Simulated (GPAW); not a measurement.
Runs of GPAW 26.7.0 on Os. It takes space group P6_3/mmc (No. 194, hexagonal). The conventional cell has a = 2.734 Å, b = 2.734 Å, c = 4.320 Å, α = 90.00°, β = 90.00°, γ = 120.00°. Around Os (site symmetry -6m2) lie 12 Os at 2.68 to 2.73 Å. 

```csv
task,level,potentials or basis,spin,cell,k mesh,optimizer,fmax,max steps,ranks,band path,mesh quality,gap on the mesh (eV),pressure (GPa),relaxed volume (Å³/atom)
relaxation of cell and atoms,RPBE+D4,"the program's PAW data sets (release 1.2.1) made for this functional, pw",off,relaxed,8 × 8 × 5,FIRE,0.02 eV/Å,100,-,-,not flagged,none,-0.1,(a)
relaxation of cell and atoms,PW91,"PAW data sets generated in the run's folder for this functional, pw",off,relaxed,8 × 8 × 5,BFGS,0.02 eV/Å,40,-,-,not flagged,none,0.0,14.20
band structure,PBE,"GPAW PAW data sets (gpaw-data 1.2.1), pw","SOC, no magnetisation",as given,8 × 8 × 5,-,-,-,-,"GMKGALHA,LM,KH",not flagged,-,5.8,-
relaxation of cell and atoms,PBEsol,"PAW data sets generated in the run's folder for this functional, pw",off,relaxed,8 × 8 × 5,BFGS,0.05 eV/Å,100,-,-,not flagged,none,0.0,(b)
band structure,r4SCAN,"GPAW PAW data sets (gpaw-data 1.2.1), pw","SOC, no magnetisation",as given,8 × 8 × 5,-,-,-,-,"GMKGALHA,LM,KH",not flagged,-,-1.9,-
band structure,PW91,"PAW data sets generated in the run's folder for this functional, pw","SOC, no magnetisation",as given,8 × 8 × 5,-,-,-,-,"GMKGALHA,LM,KH",not flagged,-,6.5,-
band structure,revPBE,"the program's PAW data sets (release 1.2.1) made for this functional, pw","SOC, no magnetisation",as given,8 × 8 × 5,-,-,-,-,"GMKGALHA,LM,KH",not flagged,-,9.4,-
```

Alike in all rows: cutoff (eV) 600; smearing fermi-dirac 0.05 eV.

Estimate the missing entries.

(a) 13.89; (b) 13.79.

Caveats: spin-orbit coupling was added after a scalar SCF, so levels and gaps hold it while energy, forces, pressure and moments don't (some runs); this program's spin-orbit splittings come out too wide for heavy elements (some runs); the real-space grid changes only in steps as the cell moves (some runs); pairwise dispersion overbinds metals, which lowers pressure and volume (some runs); the PAW data sets were made with another functional, which shifts forces and pressure a little (some runs).

A k mesh can miss the band edges, and rows without SOC leave out spin-orbit coupling on Os.

A gap of «none» marks a metal or a gap under the smearing width.

Wall times with 2 atoms in the input: revPBE band structure, 29 s; PW91 cell relaxation, 40 s; PBE band structure, 40 s; PW91 band structure, 49 s; PBEsol cell relaxation, 49 s; RPBE+D4 cell relaxation, 83 s; r4SCAN band structure, 2.1 min. They ran on one thread of Arm Neoverse V1 or Arm Neoverse V2. Each time covers all that its run computed. The hosts were shared, so the times are rough.
